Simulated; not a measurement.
Crystal: ScGa3.

```
Ga Sc
1.0
     4.09500    0.00000    0.00000
     0.00000    4.09500    0.00000
     0.00000    0.00000    4.09500
Ga Sc
3 1
Direct
  0.50000 0.50000 0.00000
  0.50000 0.00000 0.50000
  0.00000 0.50000 0.50000
  0.00000 0.00000 0.00000
```

```yaml
Program: an electronic-structure code
Task: relaxation of cell and atoms
Functional: PBE
Dispersion: D3(BJ)
Potentials_or_basis: built-in PAW
Cutoff: "420 eV (not typed: the program's choice for these potentials)"
k_mesh: 7 × 7 × 7
Occupations: fermi-dirac, width 0.05 eV
Spin: no spin polarisation
```

At the start: volume 17.17 Å³/atom.

Problem. Where does the relaxation end?

Solution. It ends after 5 steps and the volume is 16.60 Å³/atom (-3.3 %); space group Pm-3m (No. 221, to 0.05 Å).

Step by step:
| step | energy change (eV) | largest force (eV/Å) | volume (Å³) |
| --- | --- | --- | --- |
| 1 | 0.0000 | 0.0000 | 68.67 |
| 2 | -0.0156 | 0.0000 | 65.58 |
| 3 | -0.0179 | 0.0000 | 66.49 |
| 4 | -0.0179 | 0.0000 | 66.41 |
| 5 | -0.0171 | 0.0000 | 66.41 |

Final structure:
```cif
data_structure
_symmetry_space_group_name_H-M 'P 1'
_symmetry_Int_Tables_number 1
_cell_length_a 4.0497
_cell_length_b 4.0497
_cell_length_c 4.0497
_cell_angle_alpha 90.000
_cell_angle_beta 90.000
_cell_angle_gamma 90.000
_cell_volume 66.41
loop_
_atom_site_label
_atom_site_type_symbol
_atom_site_fract_x
_atom_site_fract_y
_atom_site_fract_z
_atom_site_occupancy
Ga1 Ga 0.50000 0.50000 0.00000 1
Ga2 Ga 0.50000 0.00000 0.50000 1
Ga3 Ga 0.00000 0.50000 0.50000 1
Sc1 Sc 0.00000 0.00000 0.00000 1
```

Caveat: the plane-wave basis is chosen anew once the cell has moved, so the energies of steps on either side of that aren't comparable; pairwise dispersion overbinds metals, which lowers pressure and volume.

Cost: the PBE+D3(BJ) cell relaxation behind this (4 atoms in its input) took 6.6 s (wall time) on 2 threads of Arm Neoverse V2, with a peak memory of 0.33 GiB. Launch command: `dft run input.yaml --threads 2 --pin off --max-ram 5632MiB --backend cpu --events-out ev --progress --plain --runs-dir out`. The host was shared with other jobs. The program was a development build.
